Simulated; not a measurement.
## Band alignment of van der Waals layers

Plane-wave DFT, PBE (D3 dispersion in the geometry where needed), scalar-relativistic PAW potentials, cutoff 420 eV, no spin-orbit coupling; no spin polarisation. Each layer was relaxed alone in vacuum; layers built from a prototype may never have been made or may have a lower form. Levels count down from the vacuum level.

```csv
layer,valence top (eV),conduction bottom (eV)
"CaF₂ (P-3m1 as a slab, built from a prototype)",8.84,1.71
P (Pmna as a slab),4.92,4.19
SnSe₂ (P-3m1 as a slab),5.96,5.19
NiO₂ (P-3m1 as a slab),8.11,6.79
```

Question: Line the vacuum levels up. What type is each pair, where do electrons and holes collect, and what gap is left across the pair?

Answer:
| pair | type | electrons | holes | highest valence top to lowest conduction bottom (eV) |
| --- | --- | --- | --- | --- |
| CaF₂ / P | I (straddling) | P | P | 0.73 |
| CaF₂ / SnSe₂ | I (straddling) | SnSe₂ | SnSe₂ | 0.77 |
| CaF₂ / NiO₂ | I (straddling) | NiO₂ | NiO₂ | 1.32 |
| P / SnSe₂ | III (broken) | SnSe₂ | P | -0.27 |
| P / NiO₂ | III (broken) | NiO₂ | P | -1.87 |
| SnSe₂ / NiO₂ | III (broken) | NiO₂ | SnSe₂ | -0.83 |

Electrons fall to the conduction band that lies deepest under vacuum, holes rise to the shallowest valence band. Type II parts the carriers (detectors, tunnel transistors once the gap left is small), type I gathers them (emitters), and in type III charge moves over until a dipole builds up, so the rule fails there. It holds best for weak coupling; no stack was computed, and quasiparticle corrections widen the gap of a free layer by about 1 eV or more, and by 2 eV or more in CaF₂. That can turn type III into II.

Spin-orbit coupling, left out, can lift the valence top by a tenth of an eV or more in selenides, tellurides and layers of other heavy elements.

Cost: about 4.3 core-minutes for the runs cited, on Arm Neoverse V1, Intel Xeon Processor @ 2.70GHz, Intel Xeon 6975P-C (Granite Rapids) (shared hosts).